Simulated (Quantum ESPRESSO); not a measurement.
Crystal: KNbO3.

```
Nb K O
1.0
     3.99600    0.00000    0.00000
     0.00000    3.99600    0.00000
     0.00000    0.00000    4.06300
Nb K O
1 1 3
Direct
  0.50000 0.50000 0.50000
  0.00000 0.00000 0.01800
  0.00000 0.50000 0.54000
  0.50000 0.00000 0.54000
  0.50000 0.50000 0.04400
```

Measurements of this composition are mostly on another form, of space group No. 38.

* Program: Quantum ESPRESSO 7.5
* Task: phonons
* Functional: AM05
* Potentials or basis: PseudoDojo 0.4.1 SR PBE standard
* Cutoff: 1143 eV
* Density cutoff: 4572 eV
* k mesh: 4 × 4 × 4, shifted
* Occupations: fermi-dirac, width 0.05 eV
* Spin: no spin polarisation
* Mixing beta: 0.5
* Most SCF iterations: 120
* SCF threshold: 1e-09 Ry

The atoms were relaxed first, and the response was taken there.

```yaml
crystal:
  lattice:
    - [3.99600, 0.00000, 0.00000]
    - [0.00000, 3.99600, 0.00000]
    - [0.00000, 0.00000, 4.06300]
  atoms:
    - { symbol: Nb, position: [0.50000, 0.50000, 0.50317] }
    - { symbol: K, position: [0.00000, 0.00000, 0.01736] }
    - { symbol: O, position: [0.00000, 0.50000, 0.53805] }
    - { symbol: O, position: [0.50000, 0.00000, 0.53805] }
    - { symbol: O, position: [0.50000, 0.50000, 0.04536] }
```

The first run showed a gap, so the response started from a second, tighter run with fixed occupations.

Where do the zone-centre optical modes lie?

E at 149i cm⁻¹ (IR and Raman); A1 at 172 cm⁻¹ (IR and Raman); E at 175 cm⁻¹ (IR and Raman); B1 at 265 cm⁻¹ (Raman); E at 271 cm⁻¹ (IR and Raman); A1 at 282 cm⁻¹ (IR and Raman); E at 471 cm⁻¹ (IR and Raman); A1 at 567 cm⁻¹ (IR and Raman). Polar modes are given without the macroscopic field (transverse values). Imaginary frequencies mark an instability of this cell.

Optical modes at Γ, degenerate ones joined, polar ones without the macroscopic field:
```csv
cm⁻¹,components,symmetry,active in,"IR intensity, summed ((D/Å)²/amu)"
149i,2,E,IR and Raman,163.97
172,1,A1,IR and Raman,1.23
175,2,E,IR and Raman,4.29
265,1,B1,Raman,0.00
271,2,E,IR and Raman,0.43
282,1,A1,IR and Raman,29.90
471,2,E,IR and Raman,31.10
567,1,A1,IR and Raman,29.90
```

Caveat: some modes are imaginary.

The AM05 phonon run behind this took 13 min of wall time on one thread of Arm Neoverse V2. The host was shared, so the time is rough.
